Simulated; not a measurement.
## CaB2H4O6: field gradients at two levels of theory

Cell: a COD entry, ions relaxed with PBE at fixed cell.

Space group C2/c (No. 15); a = 10.0260, b = 9.5580, c = 4.4400 Å, β = 91.31°.

| site | Wyckoff | site symmetry | x | y | z |
| --- | --- | --- | --- | --- | --- |
| Ca | 4e | 2 | 0.5000 | 0.2890 | 0.2500 |
| B | 8f | 1 | 0.2082 | 0.9314 | 0.8111 |
| H7 | 8f | 1 | 0.7040 | 0.7801 | 0.2253 |
| H11 | 8f | 1 | 0.6158 | 0.0223 | 0.3710 |
| O15 | 8f | 1 | 0.3587 | 0.9187 | 0.8026 |
| O19 | 8f | 1 | 0.6431 | 0.2992 | 0.7045 |
| O23 | 8f | 1 | 0.1660 | 0.9504 | 0.1232 |

One atom of each set is listed; the run and its k-mesh use a cell of 26 atoms with edges of 6.93, 6.93, 4.44 Å.

First run. Computed with an electronic-structure code: DFT, PBE, plane waves and PAW, scalar-relativistic, 420 eV cutoff, Γ-centred 4×4×6 k-points, Fermi–Dirac smearing 0.02 eV.

```json
{"site": "Ca", "V_zz (10²¹ V/m²)": "2.27", "η": "0.77"}
{"site": "B", "V_zz (10²¹ V/m²)": "0.32", "η": "0.63"}
{"site": "H7", "V_zz (10²¹ V/m²)": "3.87", "η": "0.09"}
{"site": "H11", "V_zz (10²¹ V/m²)": "3.12", "η": "0.09"}
{"site": "O15", "V_zz (10²¹ V/m²)": "9.83", "η": "0.84"}
{"site": "O19", "V_zz (10²¹ V/m²)": "12.30", "η": "0.80"}
{"site": "O23", "V_zz (10²¹ V/m²)": "8.63", "η": "0.61"}
```

Second run. The same atoms and settings, except that the functional is r2SCAN and the cutoff is 500 eV.

Task: Given the first result, estimate the second.

Result: 

```csv
site,V_zz,η,change of V_zz
Ca,2.36,0.71,+0.09
B,0.34,0.69,+0.02
H7,3.80,0.09,-0.07
H11,3.02,0.10,-0.10
O15,10.20,0.83,+0.37
O19,12.73,0.78,+0.43
O23,8.64,0.59,+0.01
```

The largest change of V_zz is on O19, from 12.30 to 12.73. In per cent, |V_zz| changes by +4 on Ca, -3 to -2 on H, 0 to +4 on O (all sites that start above 0.5).

The entry's hydrogen positions were far off; the other atoms hardly move on relaxation.
For the second run: The largest force is 0.4 eV/Å, so the atoms aren't at the calculated equilibrium and relaxing them would move these values.

Run times: of two timed runs behind this (inputs of 26 atoms), the shorter took 1.8 min of wall time and the longer 2.6 min, on one thread of Arm Neoverse V2. Launch command: `dft run input.yaml --threads 1 --pin off --max-ram 3072MiB --backend cpu --events-out ev --progress --plain --runs-dir out`. The hosts were shared, and the program was a development build.
